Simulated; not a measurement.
**NaTiO2 (C2/m): equation of state**

The task here is to estimate one member of a computed series from the others.

Method: DFT PBE+U (U_eff = 3 eV on Ti 3d), scalar-relativistic, plane waves, PAW.

## The starting structure

It takes space group C2/m (No. 12, monoclinic). The conventional cell has a = 5.383 Å, b = 3.175 Å, c = 5.662 Å, α = 90.00°, β = 107.78°, γ = 90.00°. Na (site symmetry 2/m) is surrounded by 6 O at 2.44 Å. Ti (site symmetry 2/m) has 6 O at 2.05 to 2.14 Å as nearest neighbours. O (site symmetry m) has 3 Ti at 2.05 to 2.14 Å and 3 Na at 2.44 Å as nearest neighbours.

Cell or atoms stand a little off a more symmetric structure (R-3m at a tolerance of 0.3 Å), so results at this geometry aren't those of that ideal crystal.

Structure file:

```
Na Ti O
1.0
    -4.66216   -2.69170    0.03272
     1.58771   -2.74999    0.00000
     1.52594    0.88100    5.38054
Na Ti O
2 2 4
Direct
  0.00000 0.00000 0.00000
  0.50000 0.50000 0.00000
  0.50000 0.00000 0.50000
  0.00000 0.50000 0.50000
  0.76024 0.00000 0.30182
  0.23976 0.00000 0.69818
  0.26024 0.50000 0.30182
  0.73976 0.50000 0.69818
```

This cell comes from an earlier session at PBE+U (U_eff = 3 eV on Ti 3d): 11.520 Å³/atom at 0.00 GPa, on a 6×8×4 mesh. The large moments point both ways and cancel.

Volume factors to run: 0.980, 1.020, 0.960, 1.040.

Set-up of the first run:

input.yaml reads:

```yaml
crystal:
  lattice:
    - [-4.6308664983, -2.6736320194, 0.0325036467]
    - [1.5770519982, -2.7315341871, 0.0]
    - [1.5156942135, 0.8750864622, 5.3444321363]
  atoms:
    - { symbol: Na, position: [0.0, 0.0, 0.0] }
    - { symbol: Ti, position: [0.5, 0.0, 1.5], spin: 0.77 }
    - { symbol: O, position: [0.7602430266, 0.0, 2.3018165395] }
    - { symbol: O, position: [0.2397569734, 0.0, 0.6981834605] }
    - { symbol: Na, position: [0.5, 0.5, 0.0] }
    - { symbol: Ti, position: [1.0, 0.5, 1.5], spin: -0.77 }
    - { symbol: O, position: [1.2602430263, 0.5, 2.3018165633] }
    - { symbol: O, position: [0.7397569737, 0.5, 0.6981834367] }
basis:
  ecutwfc: 420
  ecutrho_ratio: 4
kpoints:
  mp_grid: { grid: [6, 8, 4] }
hamiltonian:
  xc: pbe
  hubbard:
    sites:
      - { species: Ti, l: d, u_eff: 3.0, starting_ns: start.occupation_matrices }
    ns_hold: { iters: 6 }
scf:
  occupations: { method: gaussian, width: 0.05 }
  lower_state_search: "off"
output:
  forces: true
  stress: true
  eigenvalues: true
  populations: true
magnetization:
  spin_polarized: true
relax:
  f_tol: 0.01
  max_steps: 40
  cell: { stress_tol: 0.1, fix: [volume] }
```

start.occupation_matrices holds the open shells' occupation matrices from the neighbouring geometry.

On the command line:

```bash
$ dft run input.yaml --threads 4 --pin off --max-ram 10240MiB --backend cpu --events-out ev --progress --plain --runs-dir out
```

Steps of the session up to this table: At 0.980 of the relaxed volume; At 1.020 of the relaxed volume; At 0.960 of the relaxed volume; Volume × 1.040.

One of the session's tables, all rows but one given; the rest of the session is left out.

It belongs to the step «The fit». 

| volume (Å³/atom) | energy (meV/atom) | pressure (GPa) | gap (eV) |
| --- | --- | --- | --- |
| 11.059 | 6.29 | 4.52 | 1.84 |
| 11.290 | 1.50 | 2.15 | 1.90 |
| 11.520 | 0.00 | 0.00 | 1.95 |
| 11.751 | ? | ? | ? |
| 11.981 | 5.42 | -3.63 | 2.06 |

**Question.** Estimate the row for volume (Å³/atom) = 11.751.

Worked estimate for «energy (meV/atom)». A straight line through the neighbours (11.520, 0.00) and (11.981, 5.42) gives 0.00 + (5.42 − 0.00) × (11.751 − 11.520) / (11.981 − 11.520) = 2.72; a parabola fitted to 3 rows on both sides gives 1.31.

As computed: energy (meV/atom): 1.40; pressure (GPa): -1.92; gap (eV): 2.01. In «energy (meV/atom)» the line misses by +1.32 and the parabola by -0.09.

Caveats from the session: Warnings in the runs' records: anti translation declined, stability check not made.

Timing: 5 of the runs behind this (inputs of 8 atoms) took 50 to 77 s of wall time each (median 61 s), on 4 threads of Arm Neoverse V2. The hosts were shared, so the times are rough. The program was a development build.
